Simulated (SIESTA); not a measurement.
TePdSe:

```
Te Pd Se
1.0
     3.92744    0.00000    0.00000
    -1.96372    3.40126    0.00000
     0.00000    0.00000    5.02889
Te Pd Se
1 1 1
Direct
  0.00000 0.00000 0.73055
  0.33333 0.66667 0.00891
  0.66667 0.33333 0.26054
```

The cell comes from a database or a generator and needn't be the stable form of this composition.

- Program: SIESTA 5.4.2
- Task: single point
- Functional: PBEsol
- Potentials or basis: PseudoDojo 0.4 standard (PBEsol files)
- Basis: DZP (energy shift 0.003 Ry; two zetas on semicore shells)
- Grid cutoff: 800 Ry
- Energy shift: 0.003 Ry
- k mesh: 8 × 8 × 5
- Occupations: fermi-dirac, width 0.05 eV
- Spin: no spin polarisation

On this cell: pressure -0.5 GPa; largest force 0.322 eV/Å; band gap on the k mesh none (metal or under the smearing width).

The same run follows on a disturbed copy (atoms moved at random, drawn with an rms of 0.05 Å):

```xyz
3
Lattice="3.9274 0.0000 0.0000 -1.9637 3.4013 0.0000 0.0000 0.0000 5.0289" Properties=species:S:1:pos:R:3 pbc="T T T"
Te   -0.0545    0.0007    3.6458
Pd   -0.0244    2.2733   -0.0159
Se    1.9698    1.1749    1.2755
```

Problem. What does the disturbed cell give?

Solution. The energy (extrapolated to zero smearing) moves by +6.4 meV/atom; pressure -0.1 GPa; largest force 0.566 eV/Å; band gap on the k mesh none (metal or under the smearing width).

Forces in eV/Å, atoms in the order of the input:
```
Te   0.166  0.014 -0.541
Pd  -0.045  0.127  0.501
Se  -0.120 -0.140  0.041
```

Stress tensor (GPa, compression positive):
```
 0.26  0.60 -0.90
 0.60 -0.32 -0.46
-0.90 -0.46 -0.19
```

Caveats: the basis of atomic orbitals isn't converged, which shifts pressures, moduli and gaps.

Timing: of two timed runs behind this (PBEsol single point; inputs of 3 atoms), the shorter needed 62 s of wall time and the longer 66 s, on one thread of Arm Neoverse V2. Launch command of the longer: `siesta < TePdSe.fdf > TePdSe.out 2>&1`. The hosts were shared with other jobs.
